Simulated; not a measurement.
# ScIr: do energies and stresses tell the same story?

All numbers below come from an electronic-structure code, DFT r2SCAN, scalar-relativistic, plane waves, PAW.

Settings: cutoff 500 eV, Γ-centred mesh 14×14×14 on the computed 2-atom cell, Gaussian smearing of 0.10 eV; no spin polarisation.

Relaxed cell: Pm-3m, a = 3.212 Å, b = 3.212 Å, c = 3.212 Å, α = 90.00°, β = 90.00°, γ = 90.00°, 2 atoms in the primitive cell. Whether it is the stable form of this composition wasn't checked.

Energies at zero smearing and pressures from the stress tensor, at volumes with shape and atoms relaxed:
```
V (Å³/atom) E − E(first) (meV/atom) P (GPa)
     15.575                     0.00    12.75
     16.072                   -28.56     5.86
     16.569                   -37.33    -0.01
     17.066                   -29.30    -5.01
     17.564                    -6.95    -9.25
```

Task: Check P = −dE/dV between neighbouring volumes, and get the bulk modulus from the pressures alone.

Result: With 1 eV/Å³ = 160.2 GPa:
```csv
middle V (Å³/atom),−ΔE/ΔV (GPa),mean P (GPa)
15.824,9.205,9.306
16.321,2.828,2.922
16.818,-2.589,-2.510
17.315,-7.203,-7.129
```

The two differ by 0.10 GPa at most. The mean of two end pressures misses the average over a step by about ΔV² P″/12, up to 0.09 GPa here; with that taken off 0.02 GPa remains. Around V = 16.569 Å³/atom, the two neighbours give B = −V ΔP/ΔV = 16.569 × 10.86 / 0.994 = 181.0 GPa, against B0 = 180.4 GPa from the Birch–Murnaghan fit of the energies.

Spin–orbit coupling is left out, which can shift energies with elements as heavy as these.

Wall times with 2 atoms in the input, where recorded: r2SCAN single point (5 runs), 4.1 to 20 s each; r2SCAN cell relaxation, 22 s. They ran on one thread of Intel Xeon 6975P-C (Granite Rapids). Launch command: `dft run input.yaml --threads 1 --pin off --max-ram 2560MiB --backend cpu --events-out ev --progress --plain --runs-dir out`. The times give a sense of scale, and aren't a controlled comparison. The hosts were shared, so the times are rough. The program was a development build.
